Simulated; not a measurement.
# MgSi (C2/m): reference runs

How does MgSi come out in PBEsol? The cell is run as given and disturbed.

All numbers are computed with an electronic-structure code; they aren't measurements. Logs are shortened: lines on timing, memory, paths and dates and some standing lists are left out, and cuts for length are marked.

### Step 1. Starting point

Symmetry: C2/m, No. 12, monoclinic system. Conventional cell: a = 10.661 Å, b = 2.966 Å, c = 4.776 Å, α = 90.00°, β = 110.25°, γ = 90.00°. Around Si (site symmetry m) lie 2 Si at 2.58 Å and 5 Mg at 2.82 to 2.92 Å. Mg (site symmetry m) has 7 Si at 2.82 to 2.99 Å and 3 Mg at 2.97 to 3.07 Å as nearest neighbours.

The cell comes from a database or a generator and needn't be the stable form of this composition.

### Step 2. Single point, PBEsol

The input, input.yaml:

```yaml
crystal:
  lattice:
    - [5.330401, -1.48281, 0.0]
    - [5.330401, 1.48281, 0.0]
    - [-1.652705, 0.0, 4.480628]
  atoms:
    - { symbol: Si, position: [0.347517, 0.347517, 0.158369] }
    - { symbol: Si, position: [0.652483, 0.652483, 0.841631] }
    - { symbol: Mg, position: [0.105793, 0.105793, 0.314048] }
    - { symbol: Mg, position: [0.894207, 0.894207, 0.685952] }
hamiltonian:
  xc: pbesol
  pseudopotentials: { kind: paw }
kpoints:
  mp_grid: { grid: [9, 9, 6] }
scf:
  occupations: { method: fermi_dirac, width: 0.05 }
output:
  forces: true
  stress: true
  eigenvalues: true
```

Potentials or basis: built-in PAW.

Command:

```sh
dft run input.yaml --threads 2 --pin off --max-ram 5632MiB --backend cpu --events-out ev --progress --plain --runs-dir out
```

The program printed:

```text
Warning: RAYON_NUM_THREADS=2 ignored (pool sized by the plan → 2); use --threads N
Engine: dft, x86_64-unknown-linux-gnu
Pseudopotentials: kind: paw
Pseudopotential: Si, paw, valence charge 4, recommended cutoff 420 eV (normal), Si.paw
Pseudopotential: Mg, paw, valence charge 10, recommended cutoff 420 eV (normal), Mg.paw
Functional definition: PBEsol
  exchange = pbesol_x
  correlation = pbesol_c
Crystal: 4 atoms, lattice volume = 70.830 Å³
Basis set: ecut = 420 eV, 1375 PW (Γ), exchange–correlation on 80×80×64 points (8 copies of the dense FFT grid, shifted against one another)
Bands: 18, of which v1, the nominal top of the filled ones, is band 14 counted from 1 (13 counted from 0)
Symmetry: 4 space group operations
Space group: C2/m (ITA 12), of the structure as read, at distance tolerance 4.1e-5 Å
k-points: 140 of 486
Non-local potential: Si, projectors of the file, l = 0: 2, l = 1: 2, l = 2: 2
Non-local potential: Mg, projectors of the file, l = 0: 3, l = 1: 2, l = 2: 1
PAW form: soft (Blöchl's): semilocal exchange-correlation on the pseudo side does not see the compensation charge
PAW frozen core: Si, regenerated for the run's functional, and the local potential with it (the file was generated under x = pbe(κ = 0.804, μ = 0.2195149727645171), c = pbe(β = 0.06672455060314922))
PAW frozen core: Mg, regenerated for the run's functional, and the local potential with it (the file was generated under x = pbe(κ = 0.804, μ = 0.2195149727645171), c = pbe(β = 0.06672455060314922))
PAW one-centre angular grid: Si, 110 points (default); XC on 64 Gauss nodes
PAW one-centre angular grid: Mg, 110 points (default); XC on 64 Gauss nodes
Initial density: superposition of atomic densities (neutral atoms: chi_scale 0, normalization atom), corrected by the library's trained network
Initial wavefunctions: pseudopotential atomic-orbital guess
Functional: x = pbesol(κ = 0.804, μ = 0.12345679012345678), c = pbesol(β = 0.046)
SCF iter   1: F=—  HF=-5066.986264 eV  |F-HF|=—  |Δ(HF+E_count)|=         —  Δρ=2.48e-3  dr2=4.84e-3  ethr=1.77e-3  ⟨swp⟩=5.5  Hψ=12962  notcnv=0
preconditioner: auto → Kerker (q_TF=auto, 2.337 Å⁻¹)  [metal: Δε(μ)=0.005 eV  Ē_g=7.001 eV  σ=0.050 eV  W_gap=0.02  n_scr=12 (ndim 8)  ℏωp=15.3 eV  f_vac=0.000  D(μ)=1.55/eV (n_scr^D=6)]
SCF iter   2: F=—  HF=-5066.984733 eV  |F-HF|=—  |Δ(HF+E_count)|=   1.53e-3  Δρ=1.50e-3  dr2=2.04e-3  ethr=1.73e-5  ⟨swp⟩=1.1  Hψ=3670  notcnv=0
SCF iter   3: F=—  HF=-5066.984230 eV  |F-HF|=—  |Δ(HF+E_count)|=   5.03e-4  Δρ=3.07e-4  dr2=6.66e-5  ethr=7.29e-6  ⟨swp⟩=2.9  Hψ=4426  notcnv=0
SCF iter   4: F=—  HF=-5066.984180 eV  |F-HF|=—  |Δ(HF+E_count)|=   4.95e-5  Δρ=2.36e-4  dr2=1.50e-5  ethr=2.38e-7  ⟨swp⟩=2.0  Hψ=4442  notcnv=0
SCF iter   5: F=—  HF=-5066.984159 eV  |F-HF|=—  |Δ(HF+E_count)|=   2.12e-5  Δρ=3.82e-5  dr2=1.26e-6  ethr=5.35e-8  ⟨swp⟩=2.0  Hψ=3786  notcnv=0
SCF iter   6: F=-5066.984159 eV  HF=-5066.984159 eV  |F-HF|=2.70e-8  |Δ(HF+E_count)|=   4.09e-7  Δρ=7.44e-6  dr2=2.95e-8  ethr=3.57e-10  ⟨swp⟩=3.7  Hψ=11208  notcnv=0
SCF 1 converged in 6 iterations: F = -5066.984159 eV  dr2 = 2.95e-8
SCF converged after 6 iterations
Free energy (F): -5066.984159 eV
Harris-Foulkes:  -5066.984159 eV  (|F-HF|=2.70e-8)
Internal energy: -5066.971673 eV  (E = F + TS)
E sigma→0 (E₀):  -5066.977916 eV
Entropy (-TS):   -0.012486 eV (-3.121 meV/atom)
Fermi energy:    7.944784 eV
--- Per-component energies (eV) ---
  E_band       = -644.903858
  E_kinetic    = 231.368556
  E_local      = -3306.597307  (includes V_loc(G=0)·N_el)
  E_nonlocal   = 243.866604
  E_hartree    = 1206.513451
  E_xc         = -167.535286
  E_vxc        = -169.046051  (∫ρ·V_xc dr)
  E_paw        = -1559.331935  (= ΣΔE_a)
  E_vpaw       = -57.528130  (= ΣTr[D̂ρ^β])
  E_aug_tail   = 0.000010  (compensation charges beyond the density's cutoff)
  E_ewald      = -1715.436612
  E_core_change = 0.180846  (= ΣΔE_core)
  E_smearing   = -0.012486  (= −TS)
  E_closure    = -0.000000  (closes the sum)
  Σ components = -5066.984159   (vs F -5066.984159, Δ=0.00e0)
--- Forces (eV/Å), atoms counted from 1 ---
  atom   1  Si    -0.12485047     0.00000000    -0.12644650
  atom   2  Si     0.12485047    -0.00000000     0.12644650
  atom   3  Mg     0.02445424     0.00000000    -0.00606383
  atom   4  Mg    -0.02445424    -0.00000000     0.00606383
  max |Σ_I F_I| component: 8.67e-19 eV/Å
--- Stress (GPa, compression-positive) ---
       -3.183763       0.000000      -0.664456
        0.000000       2.196305       0.000000
       -0.664456       0.000000      -1.885426
  P = ⅓ Tr σ = -0.9576 GPa (-9.576 kbar)
--- Band table (eV; the first three rows and the last of 140) ---
  k-point 0: bands = ["-67.6859", "-67.6842", "-34.6399", "-34.6246", "-34.6224", "-34.6182", "-34.6181", "-34.6171", "-3.4567", "1.3693", "2.9038", "4.7239", "5.1672", "7.1744", "7.5286", "11.6081", "13.7473", "13.8268"]
  k-point 1: bands = ["-67.6858", "-67.6843", "-34.6389", "-34.6261", "-34.6214", "-34.6187", "-34.6177", "-34.6176", "-3.3206", "0.8736", "3.3175", "3.8742", "5.1349", "7.8651", "8.8835", "11.5884", "11.6034", "13.9815"]
  k-point 2: bands = ["-67.6855", "-67.6846", "-34.6361", "-34.6289", "-34.6203", "-34.6191", "-34.6189", "-34.6173", "-2.9804", "0.0498", "3.0255", "3.7905", "5.3109", "9.0137", "10.1461", "11.3762", "11.5981", "14.3432"]
  k-point 139: bands = ["-67.6853", "-67.6841", "-34.6395", "-34.6269", "-34.6229", "-34.6224", "-34.6189", "-34.6174", "-2.5201", "0.7174", "1.5842", "2.7782", "8.0951", "9.5469", "9.9348", "11.9250", "11.9867", "12.2814"]
```

Run time: 3.8 s. Hardware: 2 threads of Intel Xeon Platinum 8375C at 2.90GHz (Ice Lake), shared host; peak memory 0.49 GiB.

What came out:

- Free energy: -5066.9842 eV
- Pressure: -1.0 GPa
- Largest force: 0.178 eV/Å
- Band gap on the k mesh: none (metal or under the smearing width)

Forces on the atoms (eV/Å):
```
Si  -0.125  0.000 -0.126
Si   0.125  0.000  0.126
Mg   0.024  0.000 -0.006
Mg  -0.024  0.000  0.006
```

Stress tensor (GPa, compression positive):
```
-3.18  0.00 -0.66
 0.00  2.20  0.00
-0.66  0.00 -1.89
```

Levels at points of the mesh, in eV from the Fermi level:
```csv
k point,band 11,band 12,band 13,band 14,band 15,band 16,band 17,band 18
"(0.00, 0.00, 0.00)",-5.04,-3.22,-2.78,-0.77,-0.42,3.66,5.80,5.88
"(0.00, 0.00, -0.50)",-5.10,-4.31,-1.83,-0.08,3.65,4.42,4.73,6.12
```

Caveat: the PAW data sets come from PBE, with cores solved anew for the run's functional, which leaves a small shift of forces and pressure.

### Step 3. Single point, PBEsol (atoms moved at random, drawn with an rms of 0.05 Å)

The input, input.yaml:

```yaml
crystal:
  lattice:
    - [5.330401, -1.48281, 0.0]
    - [5.330401, 1.48281, 0.0]
    - [-1.652705, 0.0, 4.480628]
  atoms:
    - { symbol: Si, position: [0.352879, 0.347042, 0.161081] }
    - { symbol: Si, position: [0.66578, 0.642541, 0.854637] }
    - { symbol: Mg, position: [0.098763, 0.112836, 0.322274] }
    - { symbol: Mg, position: [0.907431, 0.895376, 0.688587] }
hamiltonian:
  xc: pbesol
  pseudopotentials: { kind: paw }
kpoints:
  mp_grid: { grid: [9, 9, 6] }
scf:
  occupations: { method: fermi_dirac, width: 0.05 }
output:
  forces: true
  stress: true
  eigenvalues: true
  write_density: true
  write_potential: true
  elf: true
  volumetric_format: npy
```

Potentials or basis: built-in PAW.

Command:

```sh
dft run input.yaml --threads 2 --pin off --max-ram 5632MiB --backend cpu --events-out ev --progress --plain --runs-dir out
```

Wall time 14 s (2 threads of Intel Xeon Platinum 8375C at 2.90GHz (Ice Lake), shared host); peak memory 0.65 GiB.

The run converged. Its results:

```yaml
Free_energy: -5066.9738 eV
Pressure: -0.9 GPa
Largest_force: 0.260 eV/Å
Band_gap_on_the_k_mesh: none (metal or under the smearing width)
```

Forces in eV/Å, atoms in the order of the input:
```
Si  -0.139 -0.001 -0.166
Si   0.245  0.067  0.059
Mg   0.108 -0.072  0.053
Mg  -0.214  0.005  0.053
```

Stress tensor (GPa, compression positive):
```
-2.80 -0.05 -0.41
-0.05  2.17  0.10
-0.41  0.10 -1.93
```

Levels at points of the mesh, in eV from the Fermi level:
```csv
k point,band 10,band 11,band 12,band 13,band 14,band 15,band 16,band 17,band 18
"(0.00, 0.00, 0.00)",-6.60,-5.10,-3.19,-2.74,-0.78,-0.43,3.65,5.81,5.89
"(0.00, 0.00, -0.50)",-8.32,-5.10,-4.37,-1.83,-0.07,3.63,4.41,4.84,6.09
```

Caveat: the PAW data sets come from PBE, with cores solved anew for the run's functional, which leaves a small shift of forces and pressure.
